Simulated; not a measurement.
**CrAgSe2 (R3m): a single-point run**

Aim: a sound single-point run of CrAgSe2 (R3m). The structure is shown as the input types it.

Computed with an electronic-structure code (Kohn-Sham DFT, with the functional, basis and potentials that each input names (as first typed), unless a step's input says otherwise).

3 further runs of the same task are left out: 3 that didn't finish.

### 1 The structure to begin with

Symmetry: R3m, No. 160, trigonal system. Conventional cell: a = 3.754 Å, b = 3.754 Å, c = 21.083 Å, α = 90.00°, β = 90.00°, γ = 120.00°. Cr (site symmetry 3m) is surrounded by 6 Se at 2.53 to 2.58 Å. Ag (site symmetry 3m) has 4 Se at 2.55 to 2.80 Å as nearest neighbours. Se (site symmetry 3m) has 3 Cr at 2.53 Å and 1 Ag at 2.55 Å as nearest neighbours. Se (site symmetry 3m) has 3 Cr at 2.58 Å and 3 Ag at 2.80 Å as nearest neighbours.

As a file:

```xyz
4
Lattice="1.8770 1.0837 7.0277 -1.8770 1.0837 7.0277 0.0000 -2.1674 7.0277" Properties=species:S:1:pos:R:3 pbc="T T T"
Cr    0.0000    0.0000   -0.0963
Ag    0.0000    0.0000    3.0766
Se    0.0000    0.0000    5.6276
Se    0.0000    0.0000   15.3634
```

### 2 The run

Contents of input.yaml:

```yaml
crystal:
  lattice:
    - [1.877044201299, 1.083711974901, 7.0276515963]
    - [-1.877044201299, 1.083711974901, 7.0276515963]
    - [0.0, -2.167423949801, 7.0276515963]
  atoms:
    - { symbol: Cr, position: [-0.0045684627, -0.0045684627, -0.0045684627], spin: 3.0 }
    - { symbol: Ag, position: [0.1459300854, 0.1459300854, 0.1459300854] }
    - { symbol: Se, position: [0.2669263424, 0.2669263424, 0.2669263424] }
    - { symbol: Se, position: [0.728712035, 0.728712035, 0.728712035] }
basis:
  ecutwfc: 420
  ecutrho_ratio: 4
kpoints:
  mp_grid: { grid: [10, 10, 10] }
hamiltonian:
  xc: pbe
  hubbard: { sites: [{ species: Cr, l: d, u_eff: 20.0 }] }
scf:
  occupations: { method: gaussian, width: 0.05 }
  max_iter: 50
output:
  forces: true
  stress: true
magnetization:
  spin_polarized: true
```

The run is started by

```sh
$ dft run input.yaml --threads 4 --pin off --max-ram 7168MiB --backend cpu --events-out ev --progress --plain --runs-dir out
```

Q: Will this input give a usable result? If not, why, and what should change?

The program finished normally, with warnings (filled band counts differ across k points). It gives a largest force of 2.5 eV/Å, which is large; a structure far from rest gives such values too, whatever the setting.

In the input, hamiltonian.hubbard.sites is [{species: Cr, l: d, u_eff: 20.0}]. The Hubbard parameter is far from any physical value.

Run again and compare: delete hamiltonian.hubbard.sites.

Timing: of two timed runs behind this (inputs of 4 atoms), the shorter needed 32 s of wall time and the longer 88 s, on 4 threads of Arm Neoverse V2. The hosts were shared, so the times are rough. The program was a development build.
